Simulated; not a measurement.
# A single-point run on GaCuSe2

Aim: for GaCuSe2, a database entry, slightly rescaled, find its forces and stress, its levels, and how its atoms share the electrons. The atoms and the cell stay fixed.

Program: an electronic-structure code. Level of theory: DFT, PBE0, no spin polarisation, plane waves, PAW. These are calculated values, not measurements.

**Experimental background.**

Ellipsometry at room temperature on a single crystal, grown from indium solvent and containing a little In in place of Ga, gives a valence-band top with a spin-orbit splitting of 0.227 eV and a crystal-field splitting $-\Delta_{cf}$ of 0.093 eV, the sign being reversed [1]. Both are parameters derived from the three lowest gap energies; with both interactions present, neither equals a separation between adjacent levels at $\Gamma$.

In the same crystal the $E_1(A)$ transition, fitted as a critical point, lies at $3.127 \pm 0.002$ eV for $\mathbf{E} \parallel c$ and $3.247 \pm 0.005$ eV for $\mathbf{E} \perp c$ [1]. The ordinary refractive index is 2.904 at 1.4 eV [1]; dispersion places this above the static electronic limit.

A Cu-poor, polycrystalline co-evaporated film on soda-lime glass, possibly with a trace of Cu$_2$Se, has a direct gap of $1.62 \pm 0.01$ eV from a Tauc plot [2]. This is a little below the usual crystal value of about 1.7 eV, and it is an absorption-edge extrapolation, not a fitted critical point. Against a static calculation without spin-orbit coupling, that coupling lowers the gap by roughly 0.05 eV, and lattice vibrations lower it further.

Sources

[1] "Optical functions and electronic structure of CuInSe2, CuGaSe2, CuInS2, and CuGaS2" (2001, arXiv:cond-mat/0112048)
[2] "Surface and Bulk Effects of K in Cu$_{1-x}$K$_x$In$_{1-y}$Ga$_y$Se$_2$ Solar Cells" (2017, arXiv:1704.01593)

Compared below:

“Growth and anisotropy of transport properties of CuGaSe2 single crystals”, 2018, pmc:6251020 reports, for a bulk crystal of GaCuSe2: band gap 1.72 eV.

How close the calculation comes is told below.

### 1 The structure

It takes space group I-42d (No. 122, tetragonal). Conventional cell: a = 5.692 Å, b = 5.692 Å, c = 11.170 Å, α = 90.00°, β = 90.00°, γ = 90.00°. Around Cu (site symmetry -4) lie 4 Se at 2.45 Å. Ga (site symmetry -4) is surrounded by 4 Se at 2.45 Å. Se (site symmetry 2) has 2 Ga at 2.45 Å and 2 Cu at 2.45 Å as nearest neighbours.

As a file:

```
CELL_PARAMETERS angstrom
0.00000 5.69248 0.00000
5.69248 0.00000 0.00000
2.84624 2.84624 -5.58500
ATOMIC_POSITIONS crystal
Cu 0.00000 0.00000 0.00000
Cu 0.75000 0.25000 0.50000
Ga 0.50000 0.50000 0.00000
Ga 0.25000 0.75000 0.50000
Se 0.37500 0.37562 0.75000
Se 0.62438 0.12500 0.25000
Se 0.87500 0.87438 0.75000
Se 0.12562 0.62500 0.25000
```

### 2 The run

Contents of input.yaml:

```yaml
crystal:
  lattice:
    - [0.0, 5.692482, 0.0]
    - [5.692482, 0.0, 0.0]
    - [2.846241, 2.846241, -5.584997]
  atoms:
    - { symbol: Cu, position: [0.0, 0.0, 0.0] }
    - { symbol: Cu, position: [0.75, 0.25, 0.5] }
    - { symbol: Ga, position: [0.5, 0.5, 0.0] }
    - { symbol: Ga, position: [0.25, 0.75, 0.5] }
    - { symbol: Se, position: [0.375, 0.37562, 0.75] }
    - { symbol: Se, position: [0.62438, 0.125, 0.25] }
    - { symbol: Se, position: [0.875, 0.87438, 0.75] }
    - { symbol: Se, position: [0.12562, 0.625, 0.25] }
  symmetry: { tolerance: 0.0003 }
kpoints:
  mp_grid: { grid: [2, 2, 2], shift: [0, 0, 0] }
magnetization:
  spin_polarized: false
scf:
  occupations: { method: fermi_dirac }
hamiltonian:
  pseudopotentials: { kind: paw }
  xc: pbe0
basis:
  ecutwfc: 420
  fft_grid_basis: typed
output:
  forces: true
  stress: true
  eigenvalues: true
  bader: true
  populations: true
  elf: true
  write_potential: true
  volumetric_format: npy
  dos:
    e_range: [-12, 8]
    de: 0.05
    projected: { site_lists: { Cu: [Cu], Ga: [Ga], Se: [Se] } }
    method: { smearing: { sigma: 0.1, scheme: gaussian } }
```

Standard output:

```text
Warning: output.stress: scf.convergence.dr2_threshold = 1e-7 eV (the SCF's general default) is looser than the 8e-10 eV advised for a printed stress (1e-10 eV for each atom of the cell: 8). What an SCF threshold leaves in a stress goes as its square root, and in the free energy as the threshold itself, and one threshold admits the most on a small cell: of the crystals measured, under no hybrid functional and no lock of the moments, on runs that ended without the residual-converged pass, on stresses that held no estimate of that error, the worst erred by over 100 MPa in a component at 1e-7 eV an atom and by under 5 at 1e-10. Set scf.convergence.dr2_threshold to 8e-10 eV or tighter. The threshold is an SCF's pass mark: one that does not reach it within its budget of iterations ends unconverged, or closes short of it on a stop that the run arms, and scf.convergence.dr2_threshold's page says what that costs each kind of run
Warning: output.stress: scf.exx.energy_threshold = 1e-6 eV is looser than the 8e-8 eV advised for a stress under a hybrid functional (1e-8 eV for each atom of the cell: 8). Every SCF of the exchange loop can meet its threshold on dr2 while the loop round them stops early: no threshold on dr2 bounds what that leaves in the stress. Set scf.exx.energy_threshold to 8e-8 eV or tighter. The threshold is the loop's pass mark: a loop that does not reach it within its budget of cycles ends unconverged, and scf.exx.energy_threshold's page has the law
Warning: RAYON_NUM_THREADS=2 ignored (pool sized by the plan → 2); use --threads N
Engine: dft, aarch64-unknown-linux-gnu
Pseudopotentials: kind: paw
Pseudopotential: Cu, paw, valence charge 19, recommended cutoff 420 eV (normal), Cu.paw
Pseudopotential: Ga, paw, valence charge 13, recommended cutoff 420 eV (normal), Ga.paw
Pseudopotential: Se, paw, valence charge 16, recommended cutoff 420 eV (normal), Se.paw
Functional definition: PBE0
  parameter a = 0.25
  parameter kappa = 0.804
  parameter beta = 0.06672455060314922
  exchange = (1 - a)*pbe_x(kappa = kappa, mu = beta*pi^2/3) + a*exact_x
  correlation = pbe_c(beta = beta)
Crystal: 8 atoms, lattice volume = 180.978 Å³
Basis set: ecut = 420 eV, 3539 PW (Γ), exchange–correlation on 80×80×96 points (8 copies of the dense FFT grid, shifted against one another)
Bands: 77, of which v1, the nominal top of the filled ones, is band 64 counted from 1 (63 counted from 0)
Symmetry: 8 space group operations
Space group: I-42d (ITA 122), of the structure as read, at distance tolerance 1.7e-3 Å
k-points: 4 of 8
Non-local potential: Cu, projectors of the file, l = 0: 3, l = 1: 2, l = 2: 3, l = 3: 1
Non-local potential: Ga, projectors of the file, l = 0: 2, l = 1: 2, l = 2: 3, l = 3: 1
Non-local potential: Se, projectors of the file, l = 0: 2, l = 1: 2, l = 2: 3, l = 3: 1
PAW form: soft (Blöchl's): semilocal exchange-correlation on the pseudo side does not see the compensation charge
PAW frozen core: Cu, regenerated for the run's functional, and the local potential with it (the file was generated under x = pbe(κ = 0.804, μ = 0.2195149727645171), c = pbe(β = 0.06672455060314922))
PAW frozen core: Ga, regenerated for the run's functional, and the local potential with it (the file was generated under x = pbe(κ = 0.804, μ = 0.2195149727645171), c = pbe(β = 0.06672455060314922))
PAW frozen core: Se, regenerated for the run's functional, and the local potential with it (the file was generated under x = pbe(κ = 0.804, μ = 0.2195149727645171), c = pbe(β = 0.06672455060314922))
PAW one-centre angular grid: Cu, 590 points (default); XC on 64 Gauss nodes
PAW one-centre angular grid: Ga, 590 points (default); XC on 64 Gauss nodes
PAW one-centre angular grid: Se, 590 points (default); XC on 64 Gauss nodes
Initial density: superposition of atomic densities (neutral atoms: chi_scale 0, normalization atom), corrected by the library's trained network
Initial wavefunctions: pseudopotential atomic-orbital guess
Functional: x = pbe(κ = 0.804, μ = 0.2195149727645171), c = pbe(β = 0.06672455060314922), warm-up for x = 0.75 pbe(κ = 0.804, μ = 0.2195149727645171) + 0.25 exact, c = pbe(β = 0.06672455060314922)
SCF iter   1: F=—  HF=-42696.280404 eV  |F-HF|=—  |Δ(HF+E_count)|=         —  Δρ=3.01e-3  dr2=1.43e-2  ethr=1.77e-3  ⟨swp⟩=7.2  Hψ=1329  notcnv=0  reapply=1
preconditioner: auto → none  [insulator: Δε(μ)=1.016 eV  Ē_g=12.039 eV  σ=0.100 eV  W_gap=0.56  n_scr=60 (ndim 8)  ℏωp=23.4 eV  f_vac=0.135  D(μ)=1.71/eV (n_scr^D=10)]
SCF iter   2: F=—  HF=-42696.290968 eV  |F-HF|=—  |Δ(HF+E_count)|=   1.06e-2  Δρ=7.21e-3  dr2=7.32e-2  ethr=1.11e-5  ⟨swp⟩=4.8  Hψ=785  notcnv=0
preconditioner: auto → Kerker (q_TF=auto, 2.575 Å⁻¹)  [metal: Δε(μ)=0.171 eV  Ē_g=12.059 eV  σ=0.100 eV  W_gap=0.39  n_scr=60 (ndim 8)  ℏωp=23.4 eV  f_vac=0.136  D(μ)=1.42/eV (n_scr^D=2)]
iter 3 solved again at ethr=3.21e-7 eV; its pass at ethr=1.11e-5 eV (dr2=4.11e-4 eV) is discarded
SCF iter   3: F=—  HF=-42696.278829 eV  |F-HF|=—  |Δ(HF+E_count)|=   1.21e-2  Δρ=5.37e-4  dr2=4.11e-4  ethr=3.21e-7  ⟨swp⟩=3.2  Hψ=1350  notcnv=0
SCF iter   4: F=—  HF=-42696.278846 eV  |F-HF|=—  |Δ(HF+E_count)|=   1.76e-5  Δρ=1.61e-4  dr2=4.91e-5  ethr=3.21e-7  ⟨swp⟩=3.0  Hψ=603  notcnv=0
SCF iter   5: F=—  HF=-42696.278874 eV  |F-HF|=—  |Δ(HF+E_count)|=   2.72e-5  Δρ=8.91e-5  dr2=1.86e-5  ethr=3.84e-8  ⟨swp⟩=3.2  Hψ=710  notcnv=0
SCF iter   6: F=—  HF=-42696.278873 eV  |F-HF|=—  |Δ(HF+E_count)|=   8.04e-7  Δρ=4.22e-5  dr2=4.29e-6  ethr=1.46e-8  ⟨swp⟩=3.5  Hψ=607  notcnv=0
SCF iter   7: F=—  HF=-42696.278875 eV  |F-HF|=—  |Δ(HF+E_count)|=   1.83e-6  Δρ=2.53e-5  dr2=1.05e-6  ethr=3.35e-9  ⟨swp⟩=3.0  Hψ=666  notcnv=0
SCF iter   8: F=—  HF=-42696.278875 eV  |F-HF|=—  |Δ(HF+E_count)|=   2.73e-7  Δρ=6.56e-6  dr2=7.62e-8  ethr=8.24e-10  ⟨swp⟩=3.0  Hψ=629  notcnv=0
SCF iter   9: F=—  HF=-42696.278875 eV  |F-HF|=—  |Δ(HF+E_count)|=   8.45e-8  Δρ=1.93e-6  dr2=8.00e-9  ethr=5.95e-11  ⟨swp⟩=4.0  Hψ=767  notcnv=0
[... 1 line left out ...]
SCF 1 converged in 10 iterations: F = -42696.278875 eV  dr2 = 5.48e-10
Initial density: handed on by an earlier stage of this run
Initial wavefunctions: those handed on with the density
Functional: x = 0.75 pbe(κ = 0.804, μ = 0.2195149727645171) + 0.25 exact, c = pbe(β = 0.06672455060314922)
Frozen-core exchange: fock
[... 2 lines left out ...]
preconditioner: auto → none  [insulator: Δε(μ)=1.587 eV  Ē_g=15.236 eV  σ=0.100 eV  W_gap=1.00  n_scr=60 (ndim 8)  ℏωp=23.4 eV  f_vac=0.136  D(μ)=0.00/eV (n_scr^D=0)]
[... 9 lines left out ...]
SCF 2 stopped early in 10 iterations: F = -42702.107386 eV  dr2 = 2.12e-5
  Residual-converged pass: ⟨swp⟩=4.0  Hψ=830  notcnv=0  max |occ|·‖R‖ = 6.4e-6 eV (tolerance 6.7e-6 eV)  dr2=2.12e-5  dr2_onsite=6.30e-7  max |Δocc| = 9.1e-14
hybrid outer 1: dexx = +1.290e-1 eV, tail = 8.90e-4 eV
Frozen-core exchange: fock
[... 1 line left out ...]
preconditioner: auto → none  [insulator: Δε(μ)=1.971 eV  Ē_g=14.985 eV  σ=0.100 eV  W_gap=1.00  n_scr=60 (ndim 8)  ℏωp=23.4 eV  f_vac=0.143  D(μ)=0.00/eV (n_scr^D=0)]
[... 3 lines left out ...]
SCF iter   5: F=—  HF=-42702.108500 eV  |F-HF|=—  |Δ(HF+E_count)|=   6.19e-8  Δρ=4.30e-6  dr2=2.08e-7  ethr=1.15e-10  ⟨swp⟩=3.0  Hψ=690  notcnv=0
SCF iter   6: F=—  HF=-42702.108501 eV  |F-HF|=—  |Δ(HF+E_count)|=   1.46e-6  Δρ=5.32e-6  dr2=4.17e-8  ethr=1.32e-11  ⟨swp⟩=4.8  Hψ=1041  notcnv=0
SCF iter   7: F=—  HF=-42702.108501 eV  |F-HF|=—  |Δ(HF+E_count)|=   1.12e-8  Δρ=3.59e-7  dr2=6.73e-9  ethr=1.32e-11  ⟨swp⟩=4.0  Hψ=761  notcnv=0
Mixer restart at iter 7: flushing history
SCF iter   8: F=—  HF=-42702.108501 eV  |F-HF|=—  |Δ(HF+E_count)|=   3.87e-8  Δρ=1.44e-6  dr2=2.75e-9  ethr=4.72e-12 (applied; sched 1.00e-12)  ⟨swp⟩=4.0  Hψ=768  notcnv=0
SCF iter   9: F=—  HF=-42702.108501 eV  |F-HF|=—  |Δ(HF+E_count)|=   2.96e-9  Δρ=2.07e-6  dr2=5.27e-9  ethr=4.50e-12 (applied; sched 1.00e-12)  ⟨swp⟩=4.0  Hψ=734  notcnv=0
SCF iter  10: F=-42702.108501 eV  HF=-42702.108501 eV  |F-HF|=1.31e-10  |Δ(HF+E_count)|=   1.24e-9  Δρ=4.29e-7  dr2=2.11e-10  ethr=4.28e-12 (applied; sched 1.00e-12)  ⟨swp⟩=4.0  Hψ=697  notcnv=0
SCF 3 converged in 10 iterations: F = -42702.108501 eV  dr2 = 2.11e-10
  Residual-converged pass: ⟨swp⟩=2.8  Hψ=820  notcnv=0  max |occ|·‖R‖ = 2.0e-7 eV (tolerance 2.7e-7 eV)  dr2=2.13e-10  dr2_onsite=8.17e-11  max |Δocc| = 1.8e-18
hybrid outer 2: dexx = +1.037e-5 eV, tail = 4.19e-7 eV, Δε = 4.58e-3 eV (about 2.01e-4 eV left of the loop's levels), ΔF = 1.34e-2 eV/Å (tail 2.69e-3)
Frozen-core exchange: fock
SCF iter   1: F=—  HF=-42702.108503 eV  |F-HF|=—  |Δ(HF+E_count)|=         —  Δρ=3.41e-6  dr2=1.33e-8  ethr=1.64e-9  ⟨swp⟩=6.2  Hψ=674  notcnv=0
SCF iter   2: F=—  HF=-42702.108503 eV  |F-HF|=—  |Δ(HF+E_count)|=   6.24e-9  Δρ=1.86e-6  dr2=4.04e-9  ethr=9.76e-12  ⟨swp⟩=4.2  Hψ=1003  notcnv=0
SCF iter   3: F=-42702.108503 eV  HF=-42702.108503 eV  |F-HF|=7.35e-10  |Δ(HF+E_count)|=  6.69e-10  Δρ=1.23e-6  dr2=1.51e-9  ethr=4.21e-12 (applied; sched 3.00e-12)  ⟨swp⟩=4.5  Hψ=687  notcnv=0
SCF 4 converged in 3 iterations: F = -42702.108503 eV  dr2 = 1.51e-9
  Residual-converged pass: ⟨swp⟩=3.0  Hψ=775  notcnv=0  max |occ|·‖R‖ = 2.7e-7 eV (tolerance 2.7e-7 eV)  dr2=1.51e-9  dr2_onsite=6.55e-10  max |Δocc| = 2.7e-16
hybrid outer 3: dexx = +7.416e-9 eV, tail = 4.58e-9 eV, Δε = 2.40e-4 eV (about 5.00e-5 eV left of the loop's levels), ΔF = 4.72e-4 eV/Å (tail 1.26e-4)
hybrid SCF converged: 3 outer / 23 inner (+10 warm-up), last move |dexx| = 7.42e-9 eV, tail = 4.58e-9 eV
Stability not checked: this state was not tested for a lower state beside it, because the functional holds exact exchange (a hybrid, or Hartree-Fock), whose exchange loop this test does not read (fock_operator; see scf.lower_state_search)
Free energy (F): -42702.108503 eV
Frozen-core exchange: fock
Harris-Foulkes:  -42702.108503 eV  (|F-HF|=7.35e-10)
Internal energy: -42702.108465 eV  (E = F + TS)
E sigma→0 (E₀):  -42702.108484 eV
Entropy (-TS):   -0.000038 eV (-0.005 meV/atom)
Fermi energy:    8.133391 eV
--- Per-component energies (eV) ---
  E_band       = -3095.586018
  E_kinetic    = 1302.064875
  E_local      = -25279.343636  (includes V_loc(G=0)·N_el)
  E_nonlocal   = -704.400527
  E_hartree    = 11856.781098
  E_xc         = -559.721067
  E_vxc        = -563.937588  (∫ρ·V_xc dr)
  E_exx        = -641.610263  (= α·E_x^exact, valence–valence)
  E_paw        = -14519.849926  (= ΣΔE_a)
  E_vpaw       = -280.303811  (= ΣTr[D̂ρ^β])
  E_aug_tail   = -0.001959  (compensation charges beyond the density's cutoff)
  E_ewald      = -14151.297396
  E_core_change = -4.729663  (= ΣΔE_core)
  E_smearing   = -0.000038  (= −TS)
  E_closure    = -0.000001  (closes the sum)
  Σ components = -42702.108503   (vs F -42702.108503, Δ=0.00e0)
--- Forces (eV/Å), atoms counted from 1 ---
  atom   1  Cu     0.00000000     0.00000000    -0.00000000
  atom   2  Cu     0.00000000     0.00000000    -0.00000000
  atom   3  Ga     0.00000000    -0.00000000    -0.00000000
  atom   4  Ga     0.00000000    -0.00000000    -0.00000000
  atom   5  Se     0.15542124     0.00000000    -0.00000000
  atom   6  Se     0.00000000    -0.15542124     0.00000000
  atom   7  Se    -0.15542124     0.00000000     0.00000000
  atom   8  Se     0.00000000     0.15542124    -0.00000000
  max |Σ_I F_I| component: 3.21e-17 eV/Å
--- Stress (GPa, compression-positive) ---
       -1.423972       0.000000      -0.000000
        0.000000      -1.423972      -0.000000
       -0.000000      -0.000000      -1.592759
  P = ⅓ Tr σ = -1.4802 GPa (-14.802 kbar)
--- Band table (eV) ---
  k-point 0: bands = ["-109.5843", "-109.5843", "-65.4277", "-65.4275", "-65.4027", "-65.4027", "-65.4024", "-65.4024", "-44.3262", "-44.3262", "-44.3262", "-44.3262", "-44.3261", "-44.3261", "-44.3259", "-44.3259", "-44.2611", "-44.2611", "-44.2610", "-44.2610", "-44.2298", "-44.2296", "-44.2296", "-44.2296", "-44.2170", "-44.2169", "-44.2169", "-44.2169", "-10.8600", "-10.8588", "-10.8588", "-10.7811", "-10.7687", "-10.7687", "-10.7197", "-10.7160", "-10.7137", "-10.7048", "-8.3202", "-6.7264", "-6.7264", "-6.7052", "-0.8212", "0.7720", "2.2821", "2.4739", "2.4910", "2.9044", "2.9044", "3.5401", "3.5401", "3.6633", "3.6633", "3.6995", "4.5302", "4.5845", "4.6440", "4.9840", "5.1210", "5.1210", "5.2077", "7.0103", "7.0103", "7.1220", "9.0931", "10.7788", "11.1819", "12.9721", "12.9721", "13.3950", "13.7850", "13.7850", "13.8630", "14.2692", "15.7234", "15.7234", "15.7883"]
[... 3 lines left out ...]
--- Löwdin populations: 8 sites ---
  site symbol       q [e]
     0     Cu     18.4447
     1     Cu     18.4447
     2     Ga     12.7212
     3     Ga     12.7212
     4     Se     16.3149
     5     Se     16.3149
     6     Se     16.3149
     7     Se     16.3149
  spilling = 0.003191 (of n_electrons = 128.000000)
--- Bader charges: 8 sites ---
  site symbol  charge [e]  shift [e]
     0     Cu      0.4012     0.0017
     1     Cu      0.4012     0.0017
     2     Ga      1.1299     0.0015
     3     Ga      1.1299     0.0015
     4     Se     -0.7655     0.0001
     5     Se     -0.7655     0.0001
     6     Se     -0.7655     0.0001
     7     Se     -0.7655     0.0001
  estimated error of the sums over rays = 4.5e-4 e
```

Run time: 1.9 min. Hardware: 2 threads of an Arm CPU, shared host; peak memory 1.3 GiB.

### 3 How far from equilibrium

Sizes of the largest forces and where they point against the nearest neighbour:

```csv
atom,force (eV/Å),nearest,distance (Å),direction
Se5,0.155,Ga3,2.45,(others are as near)
Se7,0.155,Ga3,2.45,(others are as near)
Se6,0.155,Ga3,2.45,(others are as near)
Se8,0.155,Ga3,2.45,(others are as near)
```

Diagonalising the stress gives -1.59, -1.42, -1.42 GPa, so P = -1.48 GPa (positive in compression).

### 4 Total and projected density of states

States per cell by energy window, from dos.tsv and pdos.tsv (Gaussian smearing of 0.1 eV; eV from the Fermi level):

```
from    to  total  Cu d  Ga s  Ga p  Se p
-5.5  -5.0   3.03  0.49  0.02  0.42  1.94
-5.0  -4.5   6.74  2.67  0.01  0.45  3.45
-4.5  -4.0   5.38  2.56  0.02  0.29  2.46
-4.0  -3.5   1.64  1.57  0.02  0.01  0.02
-3.5  -3.0   7.22  6.33  0.04  0.19  0.55
-3.0  -2.5   3.45  2.17  0.03  0.11  0.98
-2.5  -2.0   3.95  1.88  0.02  0.16  1.74
-2.0  -1.5   2.72  1.07  0.01  0.06  1.49
-1.5  -1.0   0.84  0.27  0.00  0.01  0.53
-1.0  -0.5   0.19  0.06  0.00  0.00  0.12
-0.5   0.0   0.00  0.00  0.00  0.00  0.00
 0.0   0.5   0.00  0.00  0.00  0.00  0.00
 0.5   1.0   0.15  0.00  0.05  0.00  0.02
 1.0   1.5   0.10  0.00  0.03  0.00  0.01
 1.5   2.0   0.81  0.01  0.28  0.12  0.21
 2.0   2.5   0.26  0.01  0.09  0.03  0.08
 2.5   3.0   2.06  0.04  0.49  0.51  0.62
 3.0   3.5   1.34  0.02  0.43  0.18  0.52
```

On the mesh the valence top lies at -1.01 eV and the conduction bottom at 0.96 eV on this scale.

### 5 Charges

Gathered by element (positive charge: electrons given up): Löwdin charges also hold the electrons that the projection spills.

| element | atoms | Bader charge (e) | Bader volume (Å³) | Löwdin charge (e) |
| --- | --- | --- | --- | --- |
| Cu | 2 | +0.40 | 15.8 | +0.56 |
| Ga | 2 | +1.13 | 14.7 | +0.28 |
| Se | 4 | -0.77 | 30.0 | -0.31 |

Löwdin charges rest on a small set of atomic orbitals that misses 0.3 % of the electrons, so they need not add up to the cell's charge and can differ from Bader's even in sign.

### 6 Real-space fields

Maps in the plane spanned by a and b at height 0.000 along c (axes of the input's cell), one cell: a runs left to right (17 points from zero), b bottom to top (17 points), 90° apart. These are the smooth PAW fields, not the true ones near the nuclei.

Valence density. Ten steps from '0' (0.02 e/Å³) to '9' (70.90 e/Å³), finer at the low end (step k begins (100^(k/10) - 1)/99 of the way up):
```
75200000000000025
32000000000000002
00000000000000000
00000000000000000
00000000000000000
00000000110000000
00000001331000000
00000013883100000
00000013883100000
00000001331000000
00000000110000000
00000000000000000
00000000000000000
00000000000000000
32000000000000002
75200000000000025
97300000000000037
```

ELF. Ten even steps from '0' (0.01) to '9' (0.93):
```
64111100000011114
21113321000122111
11135542001244311
11246653112456531
01245553223456531
00124432222355420
00012322002233210
00001220000221000
00001220000221000
00123322002232100
00245532222344210
01356543223555421
11356542113566421
11134421002455311
21112210001233111
64111100000011114
96211000000001126
```

Atoms within 0.2 Å of the plane, in fractions of a and b: Cu at (0.00, 0.00), Ga at (0.50, 0.50).

Scans along the contacts give these minima of the density:

| contact | length (Å) | minimum at (fraction) | density (e/Å³) | ELF |
| --- | --- | --- | --- | --- |
| Ga3–Se5 | 2.447 | 0.45 | 0.482 | 0.55 |
| Cu1–Se5 | 2.452 | 0.45 | 0.407 | 0.22 |

```
fraction  Ga3–Se5  Cu1–Se5
     0.2     4.67     8.83
     0.3    0.905     1.57
     0.4    0.498     0.45
     0.5    0.518    0.437
     0.6    0.729    0.692
     0.7     1.44     1.46
     0.8     6.36     6.36
```

(Smooth valence density in e/Å³ at fractions of each contact.)

### 7 Summary of results

```
                                      quantity                           value
                                 largest force                0.155 eV/Å on Se
                                      pressure                        -1.5 GPa
formation energy (elements from separate runs)                   -0.63 eV/atom
                                    gap (mesh)                 1.97 eV, direct
                                 Bader charges  Cu +0.40, Ga +1.13, Se -0.77 e
```

**Reading.** It is gapped: 1.97 eV, direct at the points sampled; within 0.7 eV of the edges the states project mainly on Se p (59 %) and Cu d (36 %) below and Ga s (32 %), Cu s (27 %) and Se s (27 %) above. The pressure of -1.5 GPa says the cell is too large. By Bader's partition Ga gives up most (+1.13 e) and Se takes most (-0.77 e). Set against separate runs on the elements (Cu fcc, alpha-Ga (Cmce), Se trigonal (grey) selenium), it forms at -0.63 eV per atom, which says nothing yet of rival compounds.

Measured gap of GaCuSe2: 1.72 eV (“Growth and anisotropy of transport properties of CuGaSe2 single crystals”, 2018, pmc:6251020). This calculation gives 1.97 eV (+14.6 %). 2 values of this kind are on record in papers (1.7 to 1.72 eV); this one was drawn at random among those near their median. The calculation is for zero temperature, without spin-orbit coupling, at a pressure of -1.5 GPa, and reads a Kohn-Sham gap on the points sampled.

Limits of this run: hybrid functional on a coarse k mesh, so gap or metal on the mesh may not be true; the exchange threshold is loose for a stress; the SCF threshold is loose for a stress.
